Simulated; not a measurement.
**Fe2O3 (Hematite): band structure with PBE**

Crystal: Fe2O3 (Hematite).

```
Fe O
1.0
     2.51900    1.45435    4.59067
    -2.51900    1.45435    4.59067
     0.00000   -2.90869    4.59067
Fe O
4 6
Direct
  0.35530 0.35530 0.35530
  0.14470 0.14470 0.14470
  0.64470 0.64470 0.64470
  0.85530 0.85530 0.85530
  0.55590 0.25000 0.94410
  0.25000 0.94410 0.55590
  0.94410 0.55590 0.25000
  0.44410 0.75000 0.05590
  0.75000 0.05590 0.44410
  0.05590 0.44410 0.75000
```

```yaml
Program: an electronic-structure code
Task: band structure
Functional: PBE
Potentials_or_basis: built-in PAW
Cutoff: "420 eV (not typed: the program's choice for these potentials)"
k_mesh: 7 × 7 × 7
Occupations: fermi-dirac, width 0.05 eV
Spin: collinear spin, ferromagnetic start
Starting_moments: "[3.0, 3.0, 3.0, 3.0, 0.0, 0.0, 0.0, 0.0, 0.0, 0.0] μB"
Path: "[[\"G\", \"L\", \"B1\"], [\"B\", \"Z\", \"G\", \"X\"], [\"Q\", \"F\", \"P1\", \"Z\"], [\"L\", \"P\"]]"
Points_for_each_segment_of_the_path: 10
```

The pressure is -4.0 GPa. The largest force is 0.873 eV/Å. The band gap on the k mesh is none (metal or under the smearing width), the net moment is 14.09 μB per cell and the absolute moment is 14.10 μB per cell. The site moments are Fe +2.93; O +0.17 μB.

Forces in eV/Å, atoms in the order of the input:
```
Fe   0.000  0.000 -0.873
Fe   0.000  0.000  0.873
Fe   0.000  0.000  0.873
Fe   0.000  0.000 -0.873
O    0.063  0.109  0.000
O    0.063 -0.109  0.000
O   -0.126  0.000  0.000
O   -0.063 -0.109  0.000
O   -0.063  0.109  0.000
O    0.126  0.000  0.000
```

Stress tensor (GPa, compression positive):
```
-3.91  0.00  0.00
 0.00 -3.91  0.00
 0.00  0.00 -4.24
```

Levels at the corners of the path, in eV from the Fermi level:
Spin up:
| point | band 54 | band 55 | band 56 | band 57 | band 58 | band 59 | band 60 | band 61 |
| --- | --- | --- | --- | --- | --- | --- | --- | --- |
| Γ | -1.12 | -0.70 | -0.70 | 0.18 | 0.18 | 0.74 | 0.74 | 3.74 |
| L | -0.64 | -0.38 | -0.38 | -0.25 | -0.25 | 0.15 | 0.15 | 6.98 |
| B1 | -1.37 | -0.58 | -0.58 | 0.07 | 0.07 | 0.38 | 0.38 | 7.80 |
| B | -1.37 | -0.58 | -0.58 | 0.07 | 0.07 | 0.38 | 0.38 | 7.80 |
| Z | -0.88 | -0.88 | -0.88 | 0.26 | 0.26 | 0.26 | 0.26 | 6.30 |
| Γ | -1.12 | -0.70 | -0.70 | 0.18 | 0.18 | 0.74 | 0.74 | 3.74 |
| X | -1.12 | -0.85 | -0.22 | -0.16 | 0.18 | 0.29 | 0.50 | 7.61 |
| Q | -1.12 | -0.85 | -0.22 | -0.16 | 0.18 | 0.29 | 0.50 | 7.61 |
| F | -0.99 | -0.98 | -0.64 | -0.06 | 0.27 | 0.35 | 0.52 | 7.45 |
| P1 | -0.98 | -0.84 | -0.41 | -0.05 | -0.02 | 0.25 | 0.50 | 7.67 |
| Z | -0.88 | -0.88 | -0.88 | 0.26 | 0.26 | 0.26 | 0.26 | 6.30 |
| L | -0.64 | -0.38 | -0.38 | -0.25 | -0.25 | 0.15 | 0.15 | 6.98 |
| P | -0.98 | -0.84 | -0.41 | -0.05 | -0.02 | 0.25 | 0.50 | 7.67 |
Spin down:
| point | band 39 | band 40 | band 41 | band 42 | band 43 | band 44 | band 45 | band 46 | band 47 | band 48 |
| --- | --- | --- | --- | --- | --- | --- | --- | --- | --- | --- |
| Γ | -2.55 | -2.51 | -0.24 | -0.24 | -0.19 | 0.07 | 0.07 | 0.10 | 0.10 | 0.31 |
| L | -2.56 | -2.56 | -0.46 | -0.46 | 0.20 | 0.20 | 0.37 | 0.37 | 0.46 | 0.46 |
| B1 | -2.75 | -2.75 | -0.43 | -0.43 | -0.05 | -0.05 | 0.26 | 0.26 | 0.49 | 0.49 |
| B | -2.75 | -2.75 | -0.43 | -0.43 | -0.05 | -0.05 | 0.26 | 0.26 | 0.49 | 0.49 |
| Z | -3.03 | -3.03 | 0.01 | 0.01 | 0.01 | 0.01 | 0.35 | 0.35 | 0.38 | 0.38 |
| Γ | -2.55 | -2.51 | -0.24 | -0.24 | -0.19 | 0.07 | 0.07 | 0.10 | 0.10 | 0.31 |
| X | -2.96 | -2.58 | -0.53 | -0.45 | -0.03 | -0.03 | 0.21 | 0.38 | 0.39 | 0.45 |
| Q | -2.96 | -2.58 | -0.53 | -0.45 | -0.03 | -0.03 | 0.21 | 0.38 | 0.39 | 0.45 |
| F | -3.09 | -2.66 | -0.38 | -0.37 | -0.17 | -0.10 | 0.19 | 0.32 | 0.34 | 0.39 |
| P1 | -3.12 | -2.66 | -0.37 | -0.31 | -0.21 | 0.04 | 0.29 | 0.33 | 0.35 | 0.47 |
| Z | -3.03 | -3.03 | 0.01 | 0.01 | 0.01 | 0.01 | 0.35 | 0.35 | 0.38 | 0.38 |
| L | -2.56 | -2.56 | -0.46 | -0.46 | 0.20 | 0.20 | 0.37 | 0.37 | 0.46 | 0.46 |
| P | -3.12 | -2.66 | -0.37 | -0.31 | -0.21 | 0.04 | 0.29 | 0.33 | 0.35 | 0.47 |

It took 2.4 min on 2 threads of Arm Neoverse V2, with other jobs on the host, peak memory 2 GiB.

Caveat: the magnetic or orbital state may not be the lowest; the pressure holds a Pulay correction of +0.7 GPa for the finite cutoff; semilocal functionals often make such compounds metallic where correlation or magnetic order opens a gap, which also shifts bond lengths; only a ferromagnetic start was run, and an antiferromagnetic order may lie lower in energy. With open d or f shells a metallic result of PBE can be an artefact of self-interaction; +U or a hybrid may open a gap.
